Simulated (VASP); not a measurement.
Wanted: the native input for a VASP 6.6.1 run.

| Property | Result |
| --- | --- |
| Task | band structure |
| Functional | TB-mBJ |
| Potentials or basis | VASP PAW PBE potentials, release 64 (Hg, S) |
| Cutoff | 520 eV |
| k mesh | 8 × 8 × 8 |
| Occupations | fermi-dirac, width 0.05 eV |
| Spin | no spin polarisation |
| Further INCAR settings | ALGO = Normal; EDIFF = 1e-06; NBANDS = 16 |

Crystal: HgS.

```
CELL_PARAMETERS angstrom
0.00000 2.92585 2.92585
2.92585 0.00000 2.92585
2.92585 2.92585 0.00000
ATOMIC_POSITIONS crystal
Hg 0.00000 0.00000 0.00000
S 0.75000 0.75000 0.75000
```

Measurements of this composition are mostly on another form, of space group No. 152.

One way to write it, as run:

POSCAR

```
HgS
1.0
    0.0000000000      2.9258500000      2.9258500000
    2.9258500000      0.0000000000      2.9258500000
    2.9258500000      2.9258500000      0.0000000000
Hg S
1 1
Direct
    0.0000000000      0.0000000000      0.0000000000
    0.7500000000      0.7500000000      0.7500000000
```

INCAR.step1

```
SYSTEM = HgS
PREC     = Accurate       ! precision mode
ENCUT    = 520            ! plane-wave cutoff, eV
EDIFF    = 1E-5           ! SCF threshold, eV
ISMEAR   = -1             ! smearing method
SIGMA    = 0.05           ! smearing width, eV
LREAL    = .FALSE.        ! projectors in reciprocal space
LASPH    = .TRUE.         ! aspherical terms in the spheres
NELM     = 100            ! most SCF steps
ALGO     = Normal         ! electronic algorithm
ISIF     = 2              ! what is computed and relaxed
LWAVE    = .TRUE.         ! write WAVECAR
LCHARG   = .FALSE.        ! write CHGCAR
NBANDS   = 16             ! bands
GGA      = PE             ! functional
```

INCAR.step2

```
SYSTEM = HgS
PREC     = Accurate       ! precision mode
ENCUT    = 520            ! plane-wave cutoff, eV
EDIFF    = 1E-6           ! SCF threshold, eV
ISMEAR   = -1             ! smearing method
SIGMA    = 0.05           ! smearing width, eV
LREAL    = .FALSE.        ! projectors in reciprocal space
LASPH    = .TRUE.         ! aspherical terms in the spheres
NELM     = 100            ! most SCF steps
ALGO     = Normal         ! electronic algorithm
ISIF     = 2              ! what is computed and relaxed
LWAVE    = .FALSE.        ! write WAVECAR
LCHARG   = .FALSE.        ! write CHGCAR
METAGGA  = MBJ            ! meta-GGA
NBANDS   = 16             ! bands
ISTART   = 1
```

KPOINTS

```
Automatic mesh
0
G
  8 8 8
  0 0 0
```

KPOINTS_OPT

```
path GXWKGLUWLK,UX
10
line-mode
reciprocal
 0.0000000000  0.0000000000  0.0000000000  G
 0.5000000000  0.0000000000  0.5000000000  X

 0.5000000000  0.0000000000  0.5000000000  X
 0.5000000000  0.2500000000  0.7500000000  W

 0.5000000000  0.2500000000  0.7500000000  W
 0.3750000000  0.3750000000  0.7500000000  K

 0.3750000000  0.3750000000  0.7500000000  K
 0.0000000000  0.0000000000  0.0000000000  G

 0.0000000000  0.0000000000  0.0000000000  G
 0.5000000000  0.5000000000  0.5000000000  L

 0.5000000000  0.5000000000  0.5000000000  L
 0.6250000000  0.2500000000  0.6250000000  U

 0.6250000000  0.2500000000  0.6250000000  U
 0.5000000000  0.2500000000  0.7500000000  W

 0.5000000000  0.2500000000  0.7500000000  W
 0.5000000000  0.5000000000  0.5000000000  L

 0.5000000000  0.5000000000  0.5000000000  L
 0.3750000000  0.3750000000  0.7500000000  K

 0.6250000000  0.2500000000  0.6250000000  U
 0.5000000000  0.0000000000  0.5000000000  X
```

Potentials or basis: VASP PAW PBE potentials, release 64 (Hg, S).

Launch:

```console
$ cat potpaw_PBE.64/Hg/POTCAR potpaw_PBE.64/S/POTCAR > POTCAR
$ cp INCAR.step1 INCAR
$ mpirun -np 1 vasp_std > vasp.out
$ cp INCAR.step2 INCAR
$ mpirun -np 1 vasp_std > vasp.out
```

Results of the run:

| Property | Result |
| --- | --- |
| Band gap on the k mesh | 0.69 eV, direct |
| Band gap along the path | 0.69 eV, direct |

Caveat: spin-orbit coupling is left out, which moves the levels of the heavy elements.

It took 4 min on 1 thread of Intel(R) Xeon(R) Platinum 8175M CPU @ 2.50GHz (Skylake/Cascade Lake), on a shared host, peak memory 0.21 GiB.
